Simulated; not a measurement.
Superlattices of relaxed bulk HgTe (F-43m, 36.81 Å³/atom, gap on the mesh 0.00 eV) and MgTe in the same structure; m/n counts planes of the exchanged element, first for HgTe. Cell and atoms are relaxed, and the formation energy counts from both relaxed end members.

All numbers below come from DFT PBE, scalar-relativistic, plane waves, PAW.

Settings: cutoff 420 eV, Γ-centred mesh 12×12×2 on the computed 12-atom cell, Gaussian smearing of 0.10 eV; no spin polarisation.

Start (5/1 along [111]):

```yaml
crystal:
  lattice:
    - [4.68749, 0.00000, 0.00000]
    - [-2.34374, 4.05948, 0.00000]
    - [0.00000, 0.00000, 22.96390]
  atoms:
    - { symbol: Hg, position: [0.00000, 0.00000, 0.00000] }
    - { symbol: Te, position: [0.66667, 0.33333, 0.20833] }
    - { symbol: Te, position: [0.33333, 0.66667, 0.04167] }
    - { symbol: Hg, position: [0.33333, 0.66667, 0.16667] }
    - { symbol: Hg, position: [0.66667, 0.33333, 0.33333] }
    - { symbol: Te, position: [0.00000, 0.00000, 0.37500] }
    - { symbol: Hg, position: [0.00000, 0.00000, 0.50000] }
    - { symbol: Te, position: [0.66667, 0.33333, 0.70833] }
    - { symbol: Te, position: [0.33333, 0.66667, 0.54167] }
    - { symbol: Hg, position: [0.33333, 0.66667, 0.66667] }
    - { symbol: Mg, position: [0.66667, 0.33333, 0.83333] }
    - { symbol: Te, position: [0.00000, 0.00000, 0.87500] }
```

Question: What does the relaxation give?

Answer: The free energy falls by 2 meV/atom.

```
formation energy (meV/atom) : 4.1
volume (Å³/atom)            : 36.38
gap on the mesh (eV)        : 0
```

Relaxed structure:
```
CELL_PARAMETERS angstrom
4.69174 0.00000 0.00000
-2.34587 4.06317 0.00000
0.00000 0.00000 22.90309
ATOMIC_POSITIONS crystal
Hg 0.00000 0.00000 0.99745
Te 0.66667 0.33333 0.20776
Te 0.33333 0.66667 0.03985
Hg 0.33333 0.66667 0.16558
Hg 0.66667 0.33333 0.33351
Te 0.00000 0.00000 0.37568
Hg 0.00000 0.00000 0.50146
Te 0.66667 0.33333 0.71086
Te 0.33333 0.66667 0.54340
Hg 0.33333 0.66667 0.66886
Mg 0.66667 0.33333 0.83449
Te 0.00000 0.00000 0.87111
```

Spin-orbit coupling is left out, which matters for the bands of heavy elements.

Small energy differences in metals hang on the k mesh (about 10 mJ/m² or 1 to 2 meV/atom on the mesh of the relaxation).

It took 10 min on 2 threads of Arm Neoverse V2, on a shared host, peak memory 1.8 GiB.

The bands only touch here, so at this level the crystal is a zero-gap semiconductor or semimetal, not an ordinary metal; spin–orbit coupling, left out, can open or move such a gap.